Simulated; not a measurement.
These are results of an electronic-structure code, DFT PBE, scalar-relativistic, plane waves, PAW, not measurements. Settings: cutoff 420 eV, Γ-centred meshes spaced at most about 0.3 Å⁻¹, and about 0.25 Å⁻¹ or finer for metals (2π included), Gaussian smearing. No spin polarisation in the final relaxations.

Temperature and zero-point effects are left out.

Two forms of ScCu were relaxed alike.

A.

```
Sc Cu
1.0
     3.25838    0.00000    0.00000
     0.00000    3.25838    0.00000
     0.00000    0.00000    3.25838
Sc Cu
1 1
Direct
  0.50000 0.50000 0.50000
  0.00000 0.00000 0.00000
```

B.

```
Sc Cu
1.0
     3.08090    0.00000    0.00000
    -1.54045    2.66814    0.00000
     0.00000    0.00000    9.54111
Sc Cu
2 2
Direct
  0.00000 0.00000 0.15901
  0.00000 0.00000 0.84099
  0.33333 0.66667 0.37224
  0.33333 0.66667 0.62776
```

Question: Which would you expect to be lower, and how large is the difference?

Answer: A is lower, by 0.60 eV/atom. A has the caesium chloride type, space group Pm-3m (No. 221), 17.3 Å³/atom and no gap on its mesh; B has space group P-6m2 (No. 187), 19.6 Å³/atom and no gap. Counting all near atoms (those within 1.25 times the shortest distance at each site; a plus sign parts nearer from farther groups), A has Sc 8+6, Cu 8+6 and B has Sc 3+7, Cu 1+3. The denser one is the lower, and pressure would at first widen the difference. Origin: A is a cell as deposited in COD, relaxed; B was invented.

Cells relaxed within their symmetry can be saddle points.

Time and hardware: of two of the runs behind this (PBE cell relaxation; inputs of 2 to 4 atoms), the shorter took 29 s of wall time and the longer 2.5 min, on one thread of AMD EPYC 7R43 (Zen 3). Launch command: `dft run input.yaml --threads 1 --pin off --max-ram 2560MiB --backend cpu --events-out ev --progress --plain --runs-dir out`. The hosts were shared with other jobs. The program was a development build.
